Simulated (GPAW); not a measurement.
Runs of GPAW 26.7.0 on SnS2 (Berndtite-2T). It takes space group P-3m1 (No. 164, trigonal). The conventional cell has a = 3.639 Å, b = 3.639 Å, c = 5.868 Å, α = 90.00°, β = 90.00°, γ = 120.00°. Sn (site symmetry -3m) has 6 S at 2.56 Å as nearest neighbours. S (site symmetry 3m) is surrounded by 3 Sn at 2.56 Å. 

```csv
task,level,potentials or basis,cell,k mesh,cutoff (eV),hybrids on these orbitals,oneshot functional,optimizer,fmax,max steps,gap on the mesh (eV),pressure (GPa),relaxed volume (Å³/atom),largest force (eV/Å)
one-shot levels of the hybrid HSE06,PBE,"GPAW PAW data sets (gpaw-data 1.2.1), pw",as given,5 × 5 × 3,500,"["HSE06", "PBE0", "HSE03"]",HSE06,-,-,-,1.47,(b),-,0.19
relaxation of cell and atoms,SOGGA,"PAW data sets generated in the run's folder for this functional, pw",relaxed,6 × 6 × 3,600,-,-,FIRE,0.01 eV/Å,100,1.47,0.0,23.21,0.01
relaxation of cell and atoms,LDA,"the program's PAW data sets (release 1.2.1) made for this functional, pw",relaxed,6 × 6 × 3,600,-,-,BFGS,0.05 eV/Å,60,1.27,0.1,22.04,0.02
relaxation of cell and atoms,BP86,"PAW data sets generated in the run's folder for this functional, pw",relaxed,6 × 6 × 3,600,-,-,LBFGS,0.05 eV/Å,40,1.50,0.1,(a),-
```

Alike in all rows: no spin polarisation; smearing fermi-dirac 0.05 eV.

**Question.** Estimate the missing entries.

**Answer.** (a) 26.92; (b) 3.8.

Caveats: spin-orbit coupling is left out, which moves the levels of the heavy elements; an odd mesh through Γ misses points on the zone boundary, where band edges often lie; the real-space grid changes only in steps as the cell moves (some runs); the cutoff is short for stress and forces, so pressures can be off by a GPa or more (some runs); energy and the plain gap are those of the semilocal run (some runs); the hybrids' values are one shot on its orbitals and mesh (some runs); this functional lacks dispersion, which binds the layers, so the pressure and a relaxed spacing across them are unreliable (some runs).

A k mesh can miss the band edges, and the runs leave out spin-orbit coupling on Sn.

Run times: 4 timed runs behind this (inputs of 3 atoms) needed 29 s to 2.9 min of wall time each, on one thread of AMD EPYC 9R45 (Zen 5). For example: LDA cell relaxation, 29 s; BP86 cell relaxation, 1.7 min; SOGGA cell relaxation, 2.9 min. This isn't a like-for-like benchmark. The hosts were shared with other jobs.
